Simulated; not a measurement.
A sound run on AgRh (P-6m2), free moments (DFT, PBE, all-electron LAPW, scalar-relativistic):

```yaml
crystal:
  lattice:
    - [2.7775881998, 0.0, 0.0]
    - [-1.3887940999, 2.4054619423, 0.0]
    - [0.0, 0.0, 4.808602]
  atoms:
    - { symbol: Ag, position: [0.0, 0.0, 0.5] }
    - { symbol: Rh, position: [0.6666666667, 0.3333333333, 0.0], spin: 1.0 }
magnetization:
  spin_polarized: true
kpoints:
  mp_grid: { grid: [14, 14, 7] }
scf:
  occupations: { method: fermi_dirac, width: 0.05 }
hamiltonian:
  xc: pbe
  pseudopotentials: { kind: all_electron, lapw: { basis_error: 0.001 } }
output:
  forces: true
  stress: true
  eigenvalues: false
  populations: true
```

It converged in 12 iterations. Site moments (μB): Ag1 0.02, Rh2 0.46. Cell moment 0.46 μB. Pressure -2.06 GPa.

The input is then changed, output keys apart:

```diff
+accuracy: medium
```

Problem. What happens?

Solution. The calculation finished and met its thresholds. Free energy -274843.0783 eV against -274843.0783 eV, cell moment 0.46 μB, pressure -2.06 GPa. The change did no harm here: the energy is that of the sound run to 1 meV per atom.
```
settings of this run that can trade accuracy for cost: output.eigenvalues: false. Do not mix this run's numbers with those of runs without the same settings; the input reference describes each key
Ag: projections on atomic orbitals take those of the free atom 1s2 2s2 2p6 3s2 3p6 3d10 4s2 4p6 4d10 5s1, of charge +0.00 (hamiltonian.pseudopotentials.projection_atoms)
Rh: projections on atomic orbitals take those of the free atom 1s2 2s2 2p6 3s2 3p6 3d10 4s2 4p6 4d8 5s1, of charge +0.00 (hamiltonian.pseudopotentials.projection_atoms)
LAPW: plane waves up to 8.309 Å⁻¹, error target 1.0e-3 eV per atom; small_component_spin mean_spin; Rh in spheres of 1.389 Å, 27 of its electrons in bands, Dirac shells []; Ag in spheres of 1.389 Å, 19 of its electrons in bands, Dirac shells [] (how accurate: hamiltonian.pseudopotentials.lapw.basis_error, Limitations)
Engine: dft
Pseudopotentials: kind: all_electron
Pseudopotential: Ag, LAPW, valence charge 19, lapw/all_electron/scalar/gaussian/Ag, Koelling and Harmon's equation, gaussian nucleus
Pseudopotential: Rh, LAPW, valence charge 27, lapw/all_electron/scalar/gaussian/Rh, Koelling and Harmon's equation, gaussian nucleus
Functional definition: PBE
  parameter kappa = 0.804
  parameter beta = 0.06672455060314922
  exchange = pbe_x(kappa = kappa, mu = beta*pi^2/3)
  correlation = pbe_c(beta = beta)
Crystal: 2 atoms, lattice volume = 32.128 Å³
Basis set: ecut = 263.05961271408205 eV, 325 PW (Γ), exchange–correlation at level 2
Bands: 29, of which v1, the nominal top of the filled ones, is band 23 counted from 1 (22 counted from 0)
Symmetry: 12 space group operations
Space group: P-6m2 (ITA 187), of the structure as read, at distance tolerance 3.2e-5 Å
Magnetic group: BNS 187.209 (UNI 1439), of the structure as read, at distance tolerance 3.2e-5 Å
k-points: 96 of 1372 (time reversal used)
[...]
  E_smearing   = -0.018691  (= −TS)
  E_closure    = 0.000000  (closes the sum)
  E_atoms      = -274833.611133  (free atoms, spherical and without spin; not in F)
  Σ components = -274843.078287   (vs F -274843.078287, Δ=0.00e0)
  Basis errors (estimates in eV, not in F): energy 2.2e-4 per atom: plane waves 2.0e-4 (1.0e-4 summed), levels above the bands 2.0e-85, relativity 6.0e-8, radial functions 2.3e-5, core shells 1.4e-6; eigenvalues (radial functions only) 5.7e-6; not estimated: angular momenta, meshes, grids; target (lapw.basis_error) 1.0e-3; muffin-tin radii Rh 1.389 Å, Ag 1.389 Å
--- Forces (eV/Å), atoms counted from 1 ---
  atom   1  Ag     0.00000000    -0.00000000    -0.00000000
  atom   2  Rh    -0.00000000     0.00000000     0.00000000
  max |Σ_I F_I| component: 9.25e-18 eV/Å
--- Stress (GPa, compression-positive) ---
       -1.851508       0.000000      -0.000000
        0.000000      -1.851508      -0.000000
       -0.000000      -0.000000      -2.477268
  P = ⅓ Tr σ = -2.0601 GPa (-20.601 kbar)
--- Löwdin populations: 2 sites ---
  site symbol       q [e]    m [muB]
     0     Ag     46.6688     0.0168
     1     Rh     45.1398     0.4577
  spilling = 0.002080 (of n_electrons = 92.000000)
settings of this run that can trade accuracy for cost: output.eigenvalues: false. Do not mix this run's numbers with those of runs without the same settings; the input reference describes each key
```

Run times: two timed runs behind this (inputs of 2 atoms) took 1.7 min of wall time each, on one thread of Arm Neoverse V2. Launch command: `dft run input.yaml --threads 1 --pin off --max-ram 3072MiB --backend cpu --events-out ev --progress --plain --runs-dir out`. The hosts were shared, and the program was a development build.
